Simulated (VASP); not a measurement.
Runs of VASP 6.6.1 on AlPt3. The structure is cubic, space group Pm-3m (No. 221). Conventional cell: a = 3.876 Å, b = 3.876 Å, c = 3.876 Å, α = 90.00°, β = 90.00°, γ = 90.00°. Al (site symmetry m-3m) is surrounded by 12 Pt at 2.74 Å. Around Pt (site symmetry 4/mmm) lie 4 Al at 2.74 Å and 8 Pt at 2.74 Å. The cell comes from a database or a generator and needn't be the stable form of this composition.

```tsv
task	cell	cutoff (eV)	smearing	gap on the mesh (eV)	pressure (GPa)	relaxed volume (Å³/atom)
electric field gradients	Pm-3m, 14.56 Å³/atom	520	fermi-dirac 0.15 eV	none	-0.3	-
single point	Pm-3m, 14.54 Å³/atom	520	gaussian 0.1 eV	none	-0.3	-
relaxation of cell and atoms	relaxed from: cell and atoms relaxed tightly for response	600	fermi-dirac 0.15 eV	none	0.0	14.54
relaxation of cell and atoms	relaxed	600	gaussian 0.1 eV	none	0.0	(a)
single point	cell and atoms relaxed tightly for response	520	fermi-dirac 0.15 eV	none	-0.3	-
```

Alike in all rows: level PBEsol; potentials or basis VASP PAW PBE potentials, release 64 (Al, Pt); no spin polarisation; k mesh 12 × 12 × 12.

Estimate the missing entries.

(a) 14.52.

Caveats: the PAW data sets were made with another functional, which shifts forces and pressure a little.

A k mesh can miss the band edges, and the runs leave out spin-orbit coupling on Pt.

A gap of «none» marks a metal or a gap under the smearing width.

Time and hardware: 5 timed runs behind this (inputs of 4 atoms) took 61 s to 2.1 min of wall time each (median 68 s), on one MPI rank of Intel Xeon 6975P-C (Granite Rapids). Of these: PBEsol single point (2 runs), 61 to 62 s each; PBEsol cell relaxation (2 runs), 68 s to 2.1 min each. Launch command: `mpirun -np 1 vasp_std > vasp.out`. The times give a sense of scale, and aren't a controlled comparison. The hosts were shared, so the times are rough.
